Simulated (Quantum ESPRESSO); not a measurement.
# LaSb (Fm-3m) in Quantum ESPRESSO: further runs, part 4 of 5

Quantum ESPRESSO 7.5. Earlier steps stand in the parts before.

### Step 6. Phonons and electron-phonon coupling, PBE

Contents of pw.in:

```
&CONTROL
  calculation = 'scf'
  prefix = 'pwscf'
  outdir = './tmp'
  pseudo_dir = './pseudo'
  tprnfor = .true.
  tstress = .true.
  disk_io = 'low'
/
&SYSTEM
  ibrav = 0
  nat = 2
  ntyp = 2
  ecutwfc = 45
  ecutrho = 360
  nbnd = 20
  occupations = 'smearing'
  smearing = 'mp'
  degauss = 0.01999163
/
&ELECTRONS
  conv_thr = 4d-10
  electron_maxstep = 120
  mixing_beta = 0.5
/
ATOMIC_SPECIES
La   138.9055 la_pbe_v1.uspp.F.UPF
Sb   121.7600 sb_pbe_v1.4.uspp.F.UPF
CELL_PARAMETERS angstrom
   0.0000000000    3.2450000000    3.2450000000
   3.2450000000    0.0000000000    3.2450000000
   3.2450000000    3.2450000000    0.0000000000
ATOMIC_POSITIONS crystal
La     0.0000000000    0.0000000000    0.0000000000
Sb     0.5000000000    0.5000000000    0.5000000000
K_POINTS automatic
4 4 4 0 0 0
```

Contents of relax.in:

```
&CONTROL
  calculation = 'vc-relax'
  prefix = 'pwscf'
  outdir = './tmp'
  pseudo_dir = './pseudo'
  tprnfor = .true.
  tstress = .true.
  disk_io = 'low'
  nstep = 40
  forc_conv_thr = 0.0001
  etot_conv_thr = 1d-06
/
&SYSTEM
  ibrav = 0
  nat = 2
  ntyp = 2
  ecutwfc = 45
  ecutrho = 360
  nbnd = 20
  occupations = 'smearing'
  smearing = 'mp'
  degauss = 0.01999163
/
&ELECTRONS
  conv_thr = 4d-10
  electron_maxstep = 120
  mixing_beta = 0.5
/
&IONS
  ion_dynamics = 'bfgs'
/
&CELL
  cell_dynamics = 'bfgs'
  press = 0
  press_conv_thr = 0.2
/
ATOMIC_SPECIES
La   138.9055 la_pbe_v1.uspp.F.UPF
Sb   121.7600 sb_pbe_v1.4.uspp.F.UPF
CELL_PARAMETERS angstrom
   0.0000000000    3.2450000000    3.2450000000
   3.2450000000    0.0000000000    3.2450000000
   3.2450000000    3.2450000000    0.0000000000
ATOMIC_POSITIONS crystal
La     0.0000000000    0.0000000000    0.0000000000
Sb     0.5000000000    0.5000000000    0.5000000000
K_POINTS automatic
4 4 4 0 0 0
```

Contents of scf2.in:

```
&CONTROL
  calculation = 'scf'
  prefix = 'pwscf'
  outdir = './tmp'
  pseudo_dir = './pseudo'
  tprnfor = .true.
  tstress = .true.
  disk_io = 'low'
/
&SYSTEM
  ibrav = 0
  nat = 2
  ntyp = 2
  ecutwfc = 45
  ecutrho = 360
  nbnd = 20
  occupations = 'smearing'
  smearing = 'mp'
  degauss = 0.01999163
/
&ELECTRONS
  conv_thr = 1d-13
  electron_maxstep = 120
  mixing_beta = 0.5
  startingpot = 'file'
  startingwfc = 'file'
/
ATOMIC_SPECIES
La   138.9055 la_pbe_v1.uspp.F.UPF
Sb   121.7600 sb_pbe_v1.4.uspp.F.UPF
CELL_PARAMETERS angstrom
   0.0000000000    3.2755136169    3.2755136169
   3.2755136169    0.0000000000    3.2755136169
   3.2755136169    3.2755136169    0.0000000000
ATOMIC_POSITIONS crystal
La     0.0000000000    0.0000000000    0.0000000000
Sb     0.5000000000    0.5000000000    0.5000000000
K_POINTS automatic
4 4 4 0 0 0
```

Contents of dense.in:

```
&CONTROL
  calculation = 'scf'
  prefix = 'pwscf'
  outdir = './tmp'
  pseudo_dir = './pseudo'
  tprnfor = .true.
  tstress = .true.
  disk_io = 'low'
/
&SYSTEM
  ibrav = 0
  nat = 2
  ntyp = 2
  ecutwfc = 45
  ecutrho = 360
  nbnd = 20
  occupations = 'smearing'
  smearing = 'mp'
  degauss = 0.01999163
  la2F = .true.
/
&ELECTRONS
  conv_thr = 1d-12
  electron_maxstep = 120
  mixing_beta = 0.5
  startingpot = 'file'
/
ATOMIC_SPECIES
La   138.9055 la_pbe_v1.uspp.F.UPF
Sb   121.7600 sb_pbe_v1.4.uspp.F.UPF
CELL_PARAMETERS angstrom
   0.0000000000    3.2755136169    3.2755136169
   3.2755136169    0.0000000000    3.2755136169
   3.2755136169    3.2755136169    0.0000000000
ATOMIC_POSITIONS crystal
La     0.0000000000    0.0000000000    0.0000000000
Sb     0.5000000000    0.5000000000    0.5000000000
K_POINTS automatic
12 12 12 0 0 0
```

Contents of scf3.in:

```
&CONTROL
  calculation = 'scf'
  prefix = 'pwscf'
  outdir = './tmp'
  pseudo_dir = './pseudo'
  tprnfor = .true.
  tstress = .true.
  disk_io = 'low'
/
&SYSTEM
  ibrav = 0
  nat = 2
  ntyp = 2
  ecutwfc = 45
  ecutrho = 360
  nbnd = 20
  occupations = 'smearing'
  smearing = 'mp'
  degauss = 0.01999163
/
&ELECTRONS
  conv_thr = 1d-12
  electron_maxstep = 120
  mixing_beta = 0.5
  startingpot = 'file'
/
ATOMIC_SPECIES
La   138.9055 la_pbe_v1.uspp.F.UPF
Sb   121.7600 sb_pbe_v1.4.uspp.F.UPF
CELL_PARAMETERS angstrom
   0.0000000000    3.2755136169    3.2755136169
   3.2755136169    0.0000000000    3.2755136169
   3.2755136169    3.2755136169    0.0000000000
ATOMIC_POSITIONS crystal
La     0.0000000000    0.0000000000    0.0000000000
Sb     0.5000000000    0.5000000000    0.5000000000
K_POINTS automatic
4 4 4 0 0 0
```

Contents of ph.in:

```
phonon_bands of LaSb
&INPUTPH
  prefix = 'pwscf'
  outdir = './tmp'
  tr2_ph = 1d-18
  fildyn = 'dyn'
  niter_ph = 90
  alpha_mix(1) = 0.4
  ldisp = .true.
  nq1 = 4
  nq2 = 4
  nq3 = 4
  electron_phonon = 'interpolated'
  el_ph_sigma = 0.005
  el_ph_nsigma = 10
  fildvscf = 'dvscf'
/
```

Contents of q2r.in:

```
&INPUT
  fildyn = 'dyn'
  zasr = 'crystal'
  flfrc = 'fc'
  la2F = .true.
/
```

Contents of matdyn.in:

```
&INPUT
  asr = 'crystal'
  flfrc = 'fc'
  flfrq = 'freq'
  q_in_cryst_coord = .true.
  flvec = ' '
/
80
 0.0000000000  0.0000000000  0.0000000000
 0.0454545455  0.0000000000  0.0454545455
 0.0909090909  0.0000000000  0.0909090909
 0.1363636364  0.0000000000  0.1363636364
 0.1818181818  0.0000000000  0.1818181818
 0.2272727273  0.0000000000  0.2272727273
 0.2727272727  0.0000000000  0.2727272727
 0.3181818182  0.0000000000  0.3181818182
 0.3636363636  0.0000000000  0.3636363636
 0.4090909091  0.0000000000  0.4090909091
 0.4545454545  0.0000000000  0.4545454545
 0.5000000000  0.0000000000  0.5000000000
 0.5000000000  0.0500000000  0.5500000000
 0.5000000000  0.1000000000  0.6000000000
 0.5000000000  0.1500000000  0.6500000000
 0.5000000000  0.2000000000  0.7000000000
 0.5000000000  0.2500000000  0.7500000000
 0.4687500000  0.2812500000  0.7500000000
 0.4375000000  0.3125000000  0.7500000000
 0.4062500000  0.3437500000  0.7500000000
 0.3750000000  0.3750000000  0.7500000000
 0.3461538462  0.3461538462  0.6923076923
 0.3173076923  0.3173076923  0.6346153846
 0.2884615385  0.2884615385  0.5769230769
 0.2596153846  0.2596153846  0.5192307692
 0.2307692308  0.2307692308  0.4615384615
 0.2019230769  0.2019230769  0.4038461538
 0.1730769231  0.1730769231  0.3461538462
 0.1442307692  0.1442307692  0.2884615385
 0.1153846154  0.1153846154  0.2307692308
 0.0865384615  0.0865384615  0.1730769231
 0.0576923077  0.0576923077  0.1153846154
 0.0288461538  0.0288461538  0.0576923077
 0.0000000000  0.0000000000  0.0000000000
 0.0454545455  0.0454545455  0.0454545455
 0.0909090909  0.0909090909  0.0909090909
 0.1363636364  0.1363636364  0.1363636364
 0.1818181818  0.1818181818  0.1818181818
 0.2272727273  0.2272727273  0.2272727273
 0.2727272727  0.2727272727  0.2727272727
 0.3181818182  0.3181818182  0.3181818182
 0.3636363636  0.3636363636  0.3636363636
 0.4090909091  0.4090909091  0.4090909091
 0.4545454545  0.4545454545  0.4545454545
 0.5000000000  0.5000000000  0.5000000000
 0.5178571429  0.4642857143  0.5178571429
 0.5357142857  0.4285714286  0.5357142857
 0.5535714286  0.3928571429  0.5535714286
 0.5714285714  0.3571428571  0.5714285714
 0.5892857143  0.3214285714  0.5892857143
 0.6071428571  0.2857142857  0.6071428571
 0.6250000000  0.2500000000  0.6250000000
 0.5937500000  0.2500000000  0.6562500000
 0.5625000000  0.2500000000  0.6875000000
 0.5312500000  0.2500000000  0.7187500000
 0.5000000000  0.2500000000  0.7500000000
 0.5000000000  0.2750000000  0.7250000000
 0.5000000000  0.3000000000  0.7000000000
 0.5000000000  0.3250000000  0.6750000000
 0.5000000000  0.3500000000  0.6500000000
 0.5000000000  0.3750000000  0.6250000000
 0.5000000000  0.4000000000  0.6000000000
 0.5000000000  0.4250000000  0.5750000000
 0.5000000000  0.4500000000  0.5500000000
 0.5000000000  0.4750000000  0.5250000000
 0.5000000000  0.5000000000  0.5000000000
 0.4861111111  0.4861111111  0.5277777778
 0.4722222222  0.4722222222  0.5555555556
 0.4583333333  0.4583333333  0.5833333333
 0.4444444444  0.4444444444  0.6111111111
 0.4305555556  0.4305555556  0.6388888889
 0.4166666667  0.4166666667  0.6666666667
 0.4027777778  0.4027777778  0.6944444444
 0.3888888889  0.3888888889  0.7222222222
 0.3750000000  0.3750000000  0.7500000000
 0.6250000000  0.2500000000  0.6250000000
 0.5937500000  0.1875000000  0.5937500000
 0.5625000000  0.1250000000  0.5625000000
 0.5312500000  0.0625000000  0.5312500000
 0.5000000000  0.0000000000  0.5000000000
```

Contents of matdyn_dos.in:

```
&INPUT
  asr = 'crystal'
  flfrc = 'fc'
  dos = .true.
  fldos = 'phdos'
  nk1 = 8
  nk2 = 8
  nk3 = 8
  deltaE = 0.5
  flvec = ' '
  flfrq = ' '
/
```

Contents of matdyn_a2f.in:

```
&INPUT
  asr = 'crystal'
  flfrc = 'fc'
  la2F = .true.
  dos = .true.
  fldos = 'dos2'
  nk1 = 6
  nk2 = 6
  nk3 = 6
  ndos = 60
  el_ph_nsigma = 10
  flfrq = 'dosfreq2'
  flvec = ' '
/
```

Contents of matdyn_mesh.in:

```
&INPUT
  asr = 'crystal'
  flfrc = 'fc'
  flfrq = 'mesh'
  q_in_cryst_coord = .true.
  flvec = ' '
/
216
 0.08333333  0.08333333  0.08333333
 0.08333333  0.08333333  0.25000000
 0.08333333  0.08333333  0.41666667
[... 213 further points of the even 6 x 6 x 6 mesh, shifted by half a step ...]
```

Potentials or basis: GBRV 1.5 PBE.

Started as:

```bash
OMP_NUM_THREADS=1 mpirun -n 4 pw.x -nk 2 -in pw.in > pw.out
OMP_NUM_THREADS=1 mpirun -n 4 pw.x -nk 2 -in relax.in > relax.out
OMP_NUM_THREADS=1 mpirun -n 4 pw.x -nk 2 -in scf2.in > scf2.out
OMP_NUM_THREADS=1 mpirun -n 4 pw.x -nk 4 -in dense.in > dense.out
OMP_NUM_THREADS=1 mpirun -n 4 pw.x -nk 2 -in scf3.in > scf3.out
OMP_NUM_THREADS=1 mpirun -n 4 ph.x -nk 2 -in ph.in > ph.out
OMP_NUM_THREADS=1 mpirun -n 1 q2r.x -in q2r.in > q2r.out
OMP_NUM_THREADS=1 mpirun -n 1 matdyn.x -in matdyn.in > matdyn.out
OMP_NUM_THREADS=1 mpirun -n 1 matdyn.x -in matdyn_dos.in > matdyn_dos.out
OMP_NUM_THREADS=1 mpirun -n 1 matdyn.x -in matdyn_a2f.in > matdyn_a2f.out
OMP_NUM_THREADS=1 mpirun -n 1 matdyn.x -in matdyn_mesh.in > matdyn_mesh.out
```

pw.out:

```text
This program is part of the open-source Quantum ESPRESSO suite
     for quantum simulation of materials; please cite
[... 6 lines left out ...]
     using ibrav=0 with symmetry is DISCOURAGED, use correct ibrav instead

     K-points division:     npool     =       2
     Subspace diagonalization in iterative solution of the eigenvalue problem:
     a serial algorithm will be used

     --------------------
     sticks:   dense  smooth     PW     G-vecs:    dense   smooth      PW
     Min         939     465    135                26687     9441    1487
     Max         940     466    136                26690     9442    1488
     Sum        1879     931    271                53377    18883    2975

     Using Slab Decomposition

     bravais-lattice index     =            0
     lattice parameter (alat)  =       8.6722  a.u.
     unit-cell volume          =     461.1802 (a.u.)^3
     number of atoms/cell      =            2
     number of atomic types    =            2
     number of electrons       =        26.00
     number of Kohn-Sham states=           20
     kinetic-energy cutoff     =      45.0000  Ry
     charge density cutoff     =     360.0000  Ry
     scf convergence threshold =      4.0E-10
     mixing beta               =       0.5000
     number of iterations used =            8  plain     mixing
     Exchange-correlation=  SLA  PW   PBX  PBC
                           (   1   4   3   4   0   0   0)

     celldm(1)=   8.672186  celldm(2)=   0.000000  celldm(3)=   0.000000
     celldm(4)=   0.000000  celldm(5)=   0.000000  celldm(6)=   0.000000

     crystal axes: (cart. coord. in units of alat)
               a(1) = (   0.000000   0.707107   0.707107 )
               a(2) = (   0.707107   0.000000   0.707107 )
               a(3) = (   0.707107   0.707107   0.000000 )

     reciprocal axes: (cart. coord. in units 2 pi/alat)
               b(1) = ( -0.707107  0.707107  0.707107 )
               b(2) = (  0.707107 -0.707107  0.707107 )
               b(3) = (  0.707107  0.707107 -0.707107 )

     PseudoPot. # 1 for La read from file:
     la_pbe_v1.uspp.F.UPF
     Pseudo is Ultrasoft + core correction, Zval = 11.0
     Generated by new atomic code, or converted to UPF format
     Using radial grid of  995 points,  8 beta functions with:
                l(1) =   0
                l(2) =   0
                l(3) =   1
                l(4) =   1
                l(5) =   2
[... 51 lines left out ...]

     starting charge      24.9679, renormalised to      26.0000

     negative rho (up, down):  7.338E-02 0.000E+00
     Starting wfcs are   29 randomized atomic wfcs

     Self-consistent Calculation

     iteration #  1     ecut=    45.00 Ry     beta= 0.50
     Davidson diagonalization with overlap
     ethr =  1.00E-02,  avg # of iterations =  2.2

     negative rho (up, down):  6.178E-02 0.000E+00
[... 76 lines left out ...]
     iteration # 10     ecut=    45.00 Ry     beta= 0.50
     Davidson diagonalization with overlap
     ethr =  4.27E-11,  avg # of iterations =  3.2

     negative rho (up, down):  5.082E-02 0.000E+00

     End of self-consistent calculation

          k = 0.0000 0.0000 0.0000 (  2397 PWs)   bands (ev):

   -22.7536 -17.8233 -17.8233 -17.7955 -17.7955 -17.7955  -6.3336  -6.3336
    -6.3336   0.8987  10.0852  10.0852  10.0852  11.1260  11.1260  11.1260
    11.8181  11.8181  11.9729  12.3673

          k = 0.1768 0.1768-0.1768 (  2352 PWs)   bands (ev):

   -22.7446 -17.8241 -17.8241 -17.7952 -17.7947 -17.7947  -6.5086  -6.3360
    -6.3360   1.4917   8.0171   8.8619   8.8619  11.3464  11.7024  11.7024
    12.2186  12.2186  12.2613  12.3731

          k =-0.3536-0.3536 0.3536 (  2362 PWs)   bands (ev):

   -22.7355 -17.8252 -17.8252 -17.7949 -17.7939 -17.7939  -6.6704  -6.3383
    -6.3383   2.2132   6.6136   8.2020   8.2020  11.8128  12.0777  12.0777
    12.2721  12.2722  12.3432  13.1697

          k = 0.3536 0.0000 0.0000 (  2333 PWs)   bands (ev):

   -22.7426 -17.8228 -17.8224 -17.7959 -17.7939 -17.7939  -6.4702  -6.3818
    -6.3818   1.4568   7.7446   9.5351   9.5351  10.1748  12.0293  12.0688
    12.0693  12.1729  12.2608  12.4926

          k =-0.1768-0.5303 0.5303 (  2346 PWs)   bands (ev):

   -22.7347 -17.8234 -17.8202 -17.7953 -17.7934 -17.7931  -6.5853  -6.4272
    -6.3851   1.8226   7.5351   8.4129   8.7791  10.9887  12.0991  12.1114
    12.2217  12.2314  12.3297  12.3699

          k = 0.0000-0.3536 0.3536 (  2337 PWs)   bands (ev):

   -22.7366 -17.8250 -17.8215 -17.7945 -17.7942 -17.7938  -6.5659  -6.4424
    -6.3394   1.9020   7.2266   8.3503   8.6237  11.8112  11.8491  12.0333
    12.1525  12.2708  12.3215  12.3496

          k =-0.7071 0.0000 0.0000 (  2346 PWs)   bands (ev):

   -22.7339 -17.8218 -17.8152 -17.7964 -17.7924 -17.7924  -6.5771  -6.4311
    -6.4311   1.4717   8.3369   9.5794   9.5794   9.5948  12.1507  12.1751
    12.2276  12.2276  12.3322  12.7077

          k =-0.7071 0.3536 0.0000 (  2352 PWs)   bands (ev):

   -22.7328 -17.8238 -17.8169 -17.7944 -17.7944 -17.7924  -6.5039  -6.5039
    -6.4426   1.7624   8.0878   8.4533   8.4533  11.6694  11.6694  12.1955
    12.1955  12.2491  12.3313  12.3324

     the Fermi energy is     9.8097 ev

!    total energy              =    -287.70449549 Ry
     estimated scf accuracy    <          2.6E-11 Ry
     smearing contrib. (-TS)   =       0.00087000 Ry
     internal energy E=F+TS    =    -287.70536548 Ry

     The total energy is F=E-TS. E is the sum of the following terms:
     one-electron contribution =     -97.61672916 Ry
     hartree contribution      =      61.94347385 Ry
     xc contribution           =     -93.36259362 Ry
     ewald contribution        =    -158.66951655 Ry

     convergence has been achieved in  10 iterations

     negative rho (up, down):  5.082E-02 0.000E+00

     Forces acting on atoms (cartesian axes, Ry/au):

     atom    1 type  1   force =    -0.00000000   -0.00000000    0.00000000
     atom    2 type  2   force =     0.00000000    0.00000000   -0.00000000

     Total force =     0.000000     Total SCF correction =     0.000000

     Computing stress (Cartesian axis) and pressure

     negative rho (up, down):  5.082E-02 0.000E+00
          total   stress  (Ry/bohr**3)                   (kbar)     P=       15.66
   0.00010646   0.00000000  -0.00000000           15.66        0.00       -0.00
   0.00000000   0.00010646   0.00000000            0.00       15.66        0.00
  -0.00000000   0.00000000   0.00010646           -0.00        0.00       15.66

=------------------------------------------------------------------------------=
   JOB DONE.
=------------------------------------------------------------------------------=
```

Wall time 31 min (4 MPI ranks of Intel Xeon Platinum 8259CL at 2.50GHz (Skylake/Cascade Lake), shared host); peak memory 0.84 GiB.

What came out:

```
Free energy                            : -3914.4297 eV
Relaxed volume                         : 35.14 Å³/atom
Relaxed cell                           : a = 4.632 Å, b = 4.632 Å, c = 4.632 Å, α = 60.00°, β = 60.00°, γ = 60.00°
Space group after relaxing (to 0.05 Å) : Fm-3m (No. 225)
Pressure after relaxing                : 0.0 GPa
Band gap on the k mesh                 : none (metal or under the smearing width)
Highest phonon frequency               : 145 cm⁻¹
Zero-point energy                      : 0.018 eV/atom
```

Step by step:
| step | energy change (eV) | largest force (eV/Å) | pressure (GPa) | volume (Å³) |
| --- | --- | --- | --- | --- |
| 1 | 0.0000 | 0.0000 | 1.57 | 68.34 |
| 2 | -0.0045 | 0.0000 | 1.10 | 68.89 |
| 3 | -0.0078 | 0.0000 | 0.61 | 69.49 |
| 4 | -0.0093 | 0.0000 | 0.02 | 70.26 |
| 5 | -0.0093 | 0.0000 | 0.00 | 70.29 |

Final structure:
```xyz
2
Lattice="0.0000 3.2755 3.2755 3.2755 0.0000 3.2755 3.2755 3.2755 0.0000" Properties=species:S:1:pos:R:3 pbc="T T T"
La    0.0000    0.0000    0.0000
Sb    3.2755    3.2755    3.2755
```

Phonon frequencies in cm⁻¹ (negative: imaginary):
| q point | frequencies |
| --- | --- |
| (0.000, 0.000, 0.000) | 0 0 0 103 103 103 |
| (0.318, 0.000, 0.318) | 46 46 103 113 115 115 |
| (0.500, 0.150, 0.650) | 57 71 82 112 118 127 |
| (0.346, 0.346, 0.692) | 68 79 92 112 126 128 |
| (0.144, 0.144, 0.288) | 38 56 74 113 123 132 |
| (0.091, 0.091, 0.091) | 24 24 30 107 107 112 |
| (0.409, 0.409, 0.409) | 79 79 110 111 111 142 |
| (0.589, 0.321, 0.589) | 73 81 94 112 126 130 |
| (0.500, 0.275, 0.725) | 63 63 105 107 125 125 |
| (0.500, 0.450, 0.550) | 87 89 103 104 124 134 |
| (0.431, 0.431, 0.639) | 78 85 99 111 125 131 |
| (0.562, 0.125, 0.562) | 58 62 74 105 110 128 |

Phonon frequencies at the corners of the path (cm⁻¹, interpolated; i marks imaginary ones):
```csv
point,frequencies
Γ,0 0 0 103 103 103
X,51 51 74 99 99 128
W,62 62 105 107 125 125
K,71 72 83 112 125 126
L,90 90 102 102 123 134
U,71 72 83 112 125 126
```

Phonon states per cell in windows of 10 cm⁻¹ (negative: imaginary):
| from (cm⁻¹) | total | La | Sb |
| --- | --- | --- | --- |
| 0 | 0.00 | 0.00 | 0.00 |
| 10 | 0.00 | 0.00 | 0.00 |
| 20 | 0.02 | 0.01 | 0.01 |
| 30 | 0.07 | 0.04 | 0.03 |
| 40 | 0.17 | 0.09 | 0.07 |
| 50 | 0.39 | 0.21 | 0.18 |
| 60 | 0.62 | 0.33 | 0.29 |
| 70 | 0.54 | 0.31 | 0.23 |
| 80 | 0.47 | 0.30 | 0.18 |
| 90 | 0.45 | 0.20 | 0.25 |
| 100 | 0.42 | 0.16 | 0.26 |
| 110 | 1.24 | 0.50 | 0.74 |
| 120 | 1.19 | 0.60 | 0.59 |
| 130 | 0.41 | 0.24 | 0.17 |
| 140 | 0.01 | 0.01 | 0.01 |

Harmonic thermodynamics per atom at this volume (zero-point energy 18.1 meV, Debye temperature from the second moment 188 K):
```tsv
T (K)	free energy (meV)	entropy (k_B)	heat capacity Cv (k_B)
50	16.9	0.90	1.63
100	9.7	2.38	2.53
200	-19.7	4.28	2.87
298.15	-61.1	5.44	2.94
500	-170.1	6.97	2.98
800	-369.9	8.37	2.99
```

Electron-phonon coupling by broadening of the double delta (levels on a 12 × 12 × 12 mesh):
```tsv
broadening (eV)	λ	N(E_F) (states/eV a spin and cell)	ω_log (K)	Tc, μ* 0.10 (K)	Tc, μ* 0.13 (K)
0.07	0.13	0.106	121	0.0	0.0
0.14	0.09	0.107	145	0.0	0.0
0.20	0.09	0.125	155	0.0	0.0
0.27	0.10	0.146	151	0.0	0.0
0.34	0.11	0.169	146	0.0	0.0
0.41	0.13	0.193	143	0.0	0.0
0.48	0.15	0.219	140	0.0	0.0
0.54	0.16	0.247	138	0.0	0.0
0.61	0.18	0.277	136	0.0	0.0
0.68	0.20	0.309	134	0.0	0.0
```

The same from a weighted sum over the computed q points, without interpolation:
```csv
broadening (eV),λ,ω_log (K),"Tc, μ* 0.10 (K)","Tc, μ* 0.13 (K)"
0.07,0.16,101,0.0,0.0
0.14,0.11,111,0.0,0.0
0.20,0.11,118,0.0,0.0
0.27,0.12,122,0.0,0.0
0.34,0.13,125,0.0,0.0
0.41,0.15,128,0.0,0.0
0.48,0.16,130,0.0,0.0
0.54,0.17,132,0.0,0.0
0.61,0.19,132,0.0,0.0
0.68,0.20,133,0.0,0.0
```

Eliashberg function at a broadening of 0.27 eV:
```csv
cm⁻¹,α²F
4,0.000
11,0.000
18,0.000
26,-0.001
33,-0.005
41,-0.012
48,-0.001
55,0.029
63,0.041
70,0.021
78,0.015
85,0.013
92,0.020
100,0.004
107,0.080
115,0.196
122,0.165
129,0.021
137,0.001
144,0.000
```

Coupling and linewidth of each mode at the computed q points (broadening 0.27 eV):
| q | cm⁻¹ | λ of the modes | linewidths (GHz) |
| --- | --- | --- | --- |
| (0.00, 0.00, 0.25) | 55 55 75 118 118 140 | 0.00 0.00 0.01 0.00 0.00 0.02 | 0 0 0 0 0 1 |
| (0.00, 0.00, -0.50) | 90 90 102 102 123 134 | 0.00 0.00 0.00 0.00 0.00 0.00 | 0 0 0 0 0 0 |
| (0.00, 0.25, 0.25) | 38 38 95 117 118 118 | 0.06 0.06 0.01 0.03 0.08 0.11 | 0 0 0 1 2 3 |
| (0.00, 0.25, -0.50) | 71 80 89 116 122 130 | 0.00 0.00 0.00 0.01 0.00 0.00 | 0 0 0 0 0 0 |
| (0.00, 0.25, -0.25) | 54 88 102 111 123 127 | 0.00 0.00 0.00 0.00 0.00 0.00 | 0 0 0 0 0 0 |
| (0.00, -0.50, -0.50) | 51 51 74 99 99 128 | 0.17 0.24 0.01 0.37 0.54 0.01 | 1 1 0 6 9 0 |
| (0.25, -0.50, -0.25) | 62 62 105 107 125 125 | 0.01 0.01 0.02 0.00 0.00 0.00 | 0 0 0 0 0 0 |

Caveat: the k mesh is coarse (spacing up to 0.42 Å⁻¹), so the values aren't converged; the mesh is thin for the phonons of a metal; λ from interpolated matrix elements is rough: modes that symmetry makes equal can differ by tens of percent. The run has no spin-orbit coupling, so splittings on La, Sb are missing.

(Part 4 of 5 ends here.)
